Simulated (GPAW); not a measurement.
Crystal: SnS2 (Berndtite-2T).

```
CELL_PARAMETERS angstrom
3.63900 0.00000 0.00000
-1.81950 3.15147 0.00000
0.00000 0.00000 5.86800
ATOMIC_POSITIONS crystal
Sn 0.00000 0.00000 0.00000
S 0.66667 0.33333 0.75000
S 0.33333 0.66667 0.25000
```

| Property | Result |
| --- | --- |
| Program | GPAW 26.7.0 |
| Task | relaxation of cell and atoms |
| Functional | WC |
| Potentials or basis | PAW data sets generated in the run's folder for this functional |
| Cutoff | 600 eV |
| Basis | pw |
| k mesh | 6 × 6 × 3 |
| Occupations | fermi-dirac, width 0.05 eV |
| Spin | no spin polarisation |

At the start: pressure 1.1 GPa; volume 22.43 Å³/atom.

Problem. Where does the relaxation end?

Solution. Over 13 steps the energy falls by 2.5 meV/atom and the volume is 23.49 Å³/atom (+4.7 %); space group P-3m1 (No. 164, to 0.05 Å).

Step by step:
| step | energy change (eV) | largest force (eV/Å) | pressure (GPa) | volume (Å³) |
| --- | --- | --- | --- | --- |
| 1 | 0.0000 | 0.0770 | 1.11 | 67.30 |
| 2 | -0.0011 | 0.0425 | 0.87 | 67.45 |
| 3 | -0.0029 | 0.0570 | 0.15 | 67.94 |
| 4 | -0.0030 | 0.0590 | 0.10 | 68.00 |
| 5 | -0.0040 | 0.0412 | -0.12 | 68.48 |
| 6 | -0.0042 | 0.0172 | -0.09 | 68.61 |
| 7 | -0.0043 | 0.0058 | -0.01 | 68.66 |
| 8 | -0.0045 | 0.0242 | 0.07 | 68.72 |
| 9 | -0.0050 | 0.0510 | 0.20 | 68.90 |
| 10 | -0.0058 | 0.0686 | 0.31 | 69.26 |
| 11 | -0.0068 | 0.0572 | 0.28 | 69.85 |
| 12 | -0.0074 | 0.0213 | 0.12 | 70.34 |
| 13 | -0.0075 | 0.0032 | 0.02 | 70.48 |

Final structure:
```cif
data_structure
_symmetry_space_group_name_H-M 'P 1'
_symmetry_Int_Tables_number 1
_cell_length_a 3.6516
_cell_length_b 3.6516
_cell_length_c 6.1036
_cell_angle_alpha 90.000
_cell_angle_beta 90.000
_cell_angle_gamma 120.000
_cell_volume 70.48
loop_
_atom_site_label
_atom_site_type_symbol
_atom_site_fract_x
_atom_site_fract_y
_atom_site_fract_z
_atom_site_occupancy
Sn1 Sn 0.00000 0.00000 0.00000 1
S1 S 0.66667 0.33333 0.75888 1
S2 S 0.33333 0.66667 0.24112 1
```

Caveat: the real-space grid changes only in steps as the cell moves; this functional lacks dispersion, which binds the layers, so the pressure and a relaxed spacing across them are unreliable.

The WC cell relaxation behind this (3 atoms in its input) took 4.2 min on one thread of Arm Neoverse V1. The host was shared with other jobs.
